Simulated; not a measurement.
CrSe2:

```xyz
3
Lattice="3.5281 0.0000 0.0000 -1.7640 3.0554 0.0000 0.0000 0.0000 5.7730" Properties=species:S:1:pos:R:3 pbc="T T T"
Se    0.0000    2.0369    1.4268
Se    1.7640    1.0185    4.3462
Cr    0.0000    0.0000    0.0000
```

The cell comes from a database or a generator and needn't be the stable form of this composition.

```yaml
Program: an electronic-structure code
Task: relaxation of cell and atoms
Functional: revPBE
Potentials_or_basis: built-in PAW
Cutoff: "420 eV (not typed: the program's choice for these potentials)"
k_mesh: 9 × 9 × 5
Occupations: fermi-dirac, width 0.05 eV
Spin: collinear spin, ferromagnetic start
Starting_moments: "[0.0, 0.0, 3.0] μB"
```

At the start: volume 20.74 Å³/atom.

**Question.** Where does the relaxation end?

**Answer.** It ends after 29 steps and the volume is 30.36 Å³/atom (+46.4 %); space group P-3m1 (No. 164, to 0.05 Å); moment 2.19 μB per cell.

Step by step:
```tsv
step	energy change (eV)	largest force (eV/Å)	volume (Å³)
1	0.0000	0.1894	62.23
2	-0.0231	0.1035	66.00
3	-0.0293	0.0466	66.65
4	-0.0322	0.0263	67.50
5	-0.0335	0.0074	68.56
6	-0.0335	0.0030	68.78
7	-0.0335	0.0006	68.89
8	-0.0403	0.0001	68.89
9	-0.0488	0.0040	71.07
10	-0.0549	0.0253	73.51
11	-0.0551	0.0189	77.30
12	-0.0567	0.0012	75.88
13	-0.0629	0.0008	75.88
14	-0.0660	0.0186	77.45
15	-0.0692	0.0527	80.39
16	-0.0700	0.0025	81.51
17	-0.0696	0.0169	82.80
18	-0.0698	0.0004	82.46
19	-0.0699	0.0005	82.33
20	-0.0729	0.0000	82.33
21	-0.0739	0.0037	83.81
22	-0.0745	0.0257	86.77
23	-0.0746	0.0014	87.05
24	-0.0744	0.0023	87.67
25	-0.0759	0.0020	87.67
26	-0.0761	0.0040	88.88
27	-0.0758	0.0202	91.82
28	-0.0760	0.0031	91.08
29	-0.0766	0.0033	91.08
```

Final structure:
```
Se Cr
1.0
     3.48652    0.00000    0.00000
    -1.74326    3.01942    0.00000
     0.00000    0.00000    8.65205
Se Cr
2 1
Direct
  0.33333 0.66667 0.17313
  0.66667 0.33333 0.82687
  0.00000 0.00000 0.00000
```

Caveat: the volume moved by over 15 %; the plane-wave basis is chosen anew once the cell has moved, so the energies of steps on either side of that aren't comparable; this functional lacks dispersion, which binds the layers, so the pressure and a relaxed spacing across them are unreliable, and here the layers came unbound; a cell with one magnetic atom can't hold antiferromagnetic order, which such compounds often take; the PAW data sets come from PBE, with cores solved anew for the run's functional, which leaves a small shift of forces and pressure.

Timing: the revPBE cell relaxation behind this (3 atoms in its input) took 74 s (wall time) on 2 threads of AMD EPYC 9R45 (Zen 5), with a peak memory of 0.59 GiB. Command: `dft run input.yaml --threads 2 --pin off --max-ram 5632MiB --backend cpu --events-out ev --progress --plain --runs-dir out`. The host was shared with other jobs. The program was a development build.
